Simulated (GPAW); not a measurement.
The system is Hf.

```xyz
2
Lattice="3.1967 0.0000 0.0000 -1.5983 2.7684 0.0000 0.0000 0.0000 5.0578" Properties=species:S:1:pos:R:3 pbc="T T T"
Hf    1.5984    0.9228    3.7934
Hf    0.0000    1.8456    1.2645
```

```yaml
Program: GPAW 26.7.0
Task: relaxation of cell and atoms
Functional: PBE
Dispersion: D3(BJ)
Potentials_or_basis: GPAW PAW data sets (gpaw-data 1.2.1)
Cutoff: 600 eV
Basis: pw
k_mesh: 10 × 10 × 5
Occupations: fermi-dirac, width 0.05 eV
Spin: no spin polarisation
```

At the start: pressure -2.4 GPa; volume 22.38 Å³/atom.

Problem. Where does the relaxation end?

Solution. Over 9 steps the energy falls by 4.1 meV/atom and the volume is 21.87 Å³/atom (-2.3 %); space group P6_3/mmc (No. 194, to 0.05 Å).

Step by step:
```
step  energy change (eV)  largest force (eV/Å)  pressure (GPa)  volume (Å³)
   1              0.0000                0.0000           -2.44        44.76
   2             -0.0032                0.0000           -1.90        44.53
   3             -0.0070                0.0000           -0.91        44.13
   4             -0.0081                0.0000            0.32        43.65
   5             -0.0081                0.0000            0.30        43.66
   6             -0.0082                0.0000            0.27        43.67
   7             -0.0082                0.0000            0.22        43.69
   8             -0.0082                0.0000            0.15        43.72
   9             -0.0082                0.0000            0.08        43.74
```

Final structure:
```xyz
2
Lattice="3.1743 0.0000 0.0000 -1.5872 2.7491 0.0000 0.0000 0.0000 5.0128" Properties=species:S:1:pos:R:3 pbc="T T T"
Hf    1.5872    0.9164    3.7596
Hf    0.0000    1.8327    1.2532
```

Caveat: the real-space grid changes only in steps as the cell moves; pairwise dispersion overbinds metals, which lowers pressure and volume.

Run time: the PBE+D3(BJ) cell relaxation behind this (2 atoms in its input) took 3.6 min on one thread of Arm Neoverse V1. The host was shared with other jobs, which can slow a run.
